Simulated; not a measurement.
NaMgF3:

```
Mg Na F
1.0
     3.95084    0.00000    0.00000
     0.00000    3.95084    0.00000
     0.00000    0.00000    3.95084
Mg Na F
1 1 3
Direct
  0.50000 0.50000 0.50000
  0.00000 0.00000 0.00000
  0.00000 0.50000 0.50000
  0.50000 0.00000 0.50000
  0.50000 0.50000 0.00000
```

The cell comes from a database or a generator and needn't be the stable form of this composition.

| Quantity | Value |
| --- | --- |
| Program | unnamed code |
| Task | single point |
| Functional | PBE |
| Potentials or basis | built-in PAW |
| Cutoff | 420 eV (not typed: the program's choice for these potentials) |
| k mesh | 7 × 7 × 7 |
| Occupations | fermi-dirac, width 0.05 eV |
| Spin | no spin polarisation |

On this cell: pressure 0.2 GPa; largest force zero by symmetry; band gap on the k mesh 5.97 eV, indirect (least direct gap 6.37 eV).

The same run follows on a disturbed copy (atoms moved at random, drawn with an rms of 0.05 Å):

```xyz
5
Lattice="3.9508 0.0000 0.0000 0.0000 3.9508 0.0000 0.0000 0.0000 3.9508" Properties=species:S:1:pos:R:3 pbc="T T T"
Mg    1.9047    1.9777    2.0411
Na    0.0319    0.0252   -0.0172
F    -0.0193    1.9765    2.0011
F     2.0007   -0.0063    1.9697
F     1.9878    2.0077   -0.0121
```

What does the disturbed cell give?

The energy moves by +11.8 meV/atom; pressure 0.6 GPa; largest force 1.022 eV/Å; band gap on the k mesh 5.96 eV, indirect (least direct gap 6.36 eV).

Forces on the atoms (eV/Å):
```
Mg   0.641 -0.023 -0.796
Na  -0.107 -0.025  0.051
F   -0.210 -0.052 -0.014
F   -0.174  0.187  0.026
F   -0.150 -0.086  0.733
```

Stress tensor (GPa, compression positive):
```
0.55 0.03 0.10
0.03 0.15 0.01
0.10 0.01 1.10
```

Caveats: odd divisions of the mesh miss points on the zone boundary, where band edges often lie, so the gap on the mesh can be too wide.

A k mesh can miss the band edges.

Of two timed runs behind this (PBE single point; inputs of 5 atoms), the shorter took 1.4 s of wall time and the longer 12 s, on 2 threads of Arm Neoverse V1. Launch command: `dft run input.yaml --threads 2 --pin off --max-ram 5120MiB --backend cpu --events-out ev --progress --plain --runs-dir out`. The hosts were shared with other jobs. The program was a development build.
